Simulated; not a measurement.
## Bands of SrTl

```
Sr Tl
1.0
     4.03200    0.00000    0.00000
     0.00000    4.03200    0.00000
     0.00000    0.00000    4.03200
Sr Tl
1 1
Cartesian
  0.0000 0.0000 0.0000
  2.0160 2.0160 2.0160
```

Atoms are numbered in the order listed.

The cell is COD entry 1540774, as deposited and not checked against the literature; nothing was relaxed. It is an old determination, and later ones may differ.

Spin–orbit coupling is left out, though it moves levels of the heavy atoms by tenths of an eV or more.

All numbers below come from DFT, PBE, all-electron LAPW, scalar-relativistic.

Numerical set-up: a Γ-centred 8×8×8 k mesh, Fermi–Dirac smearing of 0.05 eV, basis error target 0.5 meV/atom, no spin polarisation.

Points in fractions of the reciprocal vectors of this cell: Γ (0, 0, 0), X (0, 0.5, 0), M (0.5, 0.5, 0), R (0.5, 0.5, 0.5). The path joins them by straight lines in the order Γ–X–M–Γ–R–X–R–M; legs that retrace an earlier one aren't tabulated. Energies are in eV from the Fermi level.

Question: List the levels at M between -20 and 4.5 eV.

Answer: -17.93 (×2), -17.71, -11.47, -11.40 (×2), -11.39, -11.22, -5.94, -0.82 (×2), 0.98, 3.73 (×2).

Question: List the levels at R between -20 and 4.5 eV.

Answer: -17.91 (×3), -11.40 (×3), -11.21 (×2), -4.66, -1.44 (×3), 4.36 (×3).

Question: List the levels at Γ between -20 and 4.5 eV.

Answer: -17.75 (×3), -11.47 (×2), -11.35 (×3), -7.88, 1.25 (×2), 2.89 (×3), 4.46.

Question: What is the band gap?

Answer: none: with an odd electron count and no spin polarisation the bands can't all be full, a metal in this set-up (spin order or a larger cell could open a gap).

The run behind this (2 atoms in its input) took 41 s on one thread of Intel Xeon Platinum 8175M (Skylake/Cascade Lake), with a peak memory of 0.38 GiB. Command: `dft run input.yaml --threads 1 --pin off --max-ram 2048MiB --backend cpu --events-out ev --progress --plain --runs-dir out`. The host was shared with other jobs. The program was a development build.
